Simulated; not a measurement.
A relaxation computed with an electronic-structure code, from input to last step.

```yaml
crystal:
  lattice:
    - [-1.8259176318, 1.8259176318, 5.4227347515]
    - [1.8259176318, -1.8259176318, 5.4227347515]
    - [1.8259176318, 1.8259176318, -5.4227347515]
  atoms:
    - { symbol: Hg, position: [0.1160543596, 0.1160543596, 0.0] }
    - { symbol: Hg, position: [0.8839456404, 0.8839456404, 0.0] }
    - { symbol: F, position: [0.3135045828, 0.3135045828, 0.0] }
    - { symbol: F, position: [0.6864954172, 0.6864954172, 0.0] }
basis:
  ecutwfc: 420
kpoints:
  mp_grid: { grid: [10, 10, 10] }
hamiltonian:
  xc: pbe
  dispersion: d3bj
scf:
  occupations: { method: gaussian, width: 0.02 }
output:
  forces: true
  stress: true
  eigenvalues: true
relax:
  adjacent_minimum: "off"
  f_tol: 0.01
  max_steps: 30
  cell: { stress_tol: 0.1, fix: [volume] }
```

```bash
dft run input.yaml --threads 1 --pin off --max-ram 2560MiB --backend cpu --events-out ev --progress --plain --runs-dir out
```

Level of theory: DFT PBE+D3(BJ), scalar-relativistic, plane waves, PAW.

The volume is held at 0.94 times that of the relaxed cell.

Of 5 frames 4 are shown, positions in Å and forces in eV/Å; the SCF threshold varies from step to step. Steps run on the plane waves of an earlier cell, with a Pulay correction in the pressure. The basis is chosen afresh for the last frame, the zero of the energies, and at times for earlier ones too; energy and pressure step there, also at an unchanged geometry.

```xyz
4
Lattice="-1.8259 1.8259 5.4227 1.8259 -1.8259 5.4227 1.8259 1.8259 -5.4227" Properties=species:S:1:pos:R:3:forces:R:3 pbc="T T T" step=1 free_energy_over_end_meV_per_atom=2.12 pressure_GPa=3.36
Hg    0.0000    0.0000    1.2587    0.0000    0.0000   -0.0178
Hg    0.0000    0.0000    9.5868    0.0000    0.0000    0.0178
F     0.0000    0.0000    3.4001    0.0000    0.0000    0.1430
F     0.0000    0.0000    7.4454    0.0000    0.0000   -0.1430
4
Lattice="-1.8153 1.8153 5.4862 1.8153 -1.8153 5.4862 1.8153 1.8153 -5.4862" Properties=species:S:1:pos:R:3:forces:R:3 pbc="T T T" step=2 free_energy_over_end_meV_per_atom=0.57 pressure_GPa=2.56
Hg    0.0000    0.0000    1.2710    0.0000    0.0000   -0.1926
Hg    0.0000    0.0000    9.7013    0.0000    0.0000    0.1926
F     0.0000    0.0000    3.4256    0.0000    0.0000    0.1082
F     0.0000    0.0000    7.5467    0.0000    0.0000   -0.1082
4
Lattice="-1.8133 1.8133 5.4986 1.8133 -1.8133 5.4986 1.8133 1.8133 -5.4986" Properties=species:S:1:pos:R:3:forces:R:3 pbc="T T T" step=3 free_energy_over_end_meV_per_atom=0.16 pressure_GPa=2.13
Hg    0.0000    0.0000    1.2665    0.0000    0.0000    0.1051
Hg    0.0000    0.0000    9.7307    0.0000    0.0000   -0.1051
F     0.0000    0.0000    3.4451    0.0000    0.0000   -0.0382
F     0.0000    0.0000    7.5521    0.0000    0.0000    0.0382
4
Lattice="-1.8139 1.8139 5.4949 1.8139 -1.8139 5.4949 1.8139 1.8139 -5.4949" Properties=species:S:1:pos:R:3:forces:R:3 pbc="T T T" step=5 free_energy_over_end_meV_per_atom=0.00 pressure_GPa=2.22
Hg    0.0000    0.0000    1.2688    0.0000    0.0000   -0.0025
Hg    0.0000    0.0000    9.7211    0.0000    0.0000    0.0025
F     0.0000    0.0000    3.4412    0.0000    0.0000   -0.0039
F     0.0000    0.0000    7.5486    0.0000    0.0000    0.0039
```

The run took 62 s on 1 thread of Arm Neoverse V1, with other jobs on the host, peak memory 0.45 GiB.

Spin–orbit coupling is left out, which can shift energies with elements as heavy as these.